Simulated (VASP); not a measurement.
The system is Tl2S.

```
CELL_PARAMETERS angstrom
4.05000 0.00000 0.00000
-2.02500 3.50740 0.00000
0.00000 0.00000 6.06333
ATOMIC_POSITIONS crystal
Tl 0.66667 0.33333 0.27420
Tl 0.33333 0.66667 0.72580
S 0.00000 0.00000 0.00000
```

The cell comes from a database or a generator and needn't be the stable form of this composition.

```yaml
Program: VASP 6.6.1
Task: single point
Functional: PBEsol
Potentials_or_basis: VASP PAW PBE potentials, release 64 (Tl_d, S)
Cutoff: 900 eV
k_mesh: 11 × 11 × 7
Occupations: gaussian, width 0.02 eV
Spin: no spin polarisation
```

On this cell: pressure 0.7 GPa; largest force 0.046 eV/Å; band gap on the k mesh none (metal or under the smearing width).

The same run follows on a disturbed copy (grid = ENCUT=900 k=11x11x7 ISMEAR=0 SIGMA=0.02 PREC=Accurate EDIFF=1e-08 LREAL=False ADDGRID=False LASPH=True; atoms moved at random, drawn with an rms of 0.1 Å):

```
CELL_PARAMETERS angstrom
4.05000 0.00000 0.00000
-2.02500 3.50740 0.00000
0.00000 0.00000 6.06333
ATOMIC_POSITIONS crystal
Tl 0.64814 0.33647 0.28023
Tl 0.34168 0.66048 0.74067
S 0.02248 0.01777 0.99389
```

Q: What does the disturbed cell give?

A: The energy (extrapolated to zero smearing) moves by +15.3 meV/atom; pressure 1.5 GPa; largest force 0.484 eV/Å; band gap on the k mesh none (metal or under the smearing width).

Forces on the atoms (eV/Å):
```
Tl   0.181  0.050  0.088
Tl  -0.033  0.179 -0.448
S   -0.149 -0.228  0.360
```

Stress tensor (GPa, compression positive):
```
 1.40  0.14  0.48
 0.14  1.77 -0.27
 0.48 -0.27  1.19
```

Caveats: the PAW data sets were made with another functional, which shifts forces and pressure a little.

Timing: of two timed runs behind this (PBEsol single point; inputs of 3 atoms), the shorter took 3.1 min of wall time and the longer 14 min, on one MPI rank of Intel Xeon 6975P-C (Granite Rapids). Launch command: `mpirun -np 1 vasp_std > vasp.out`. The hosts were shared with other jobs.
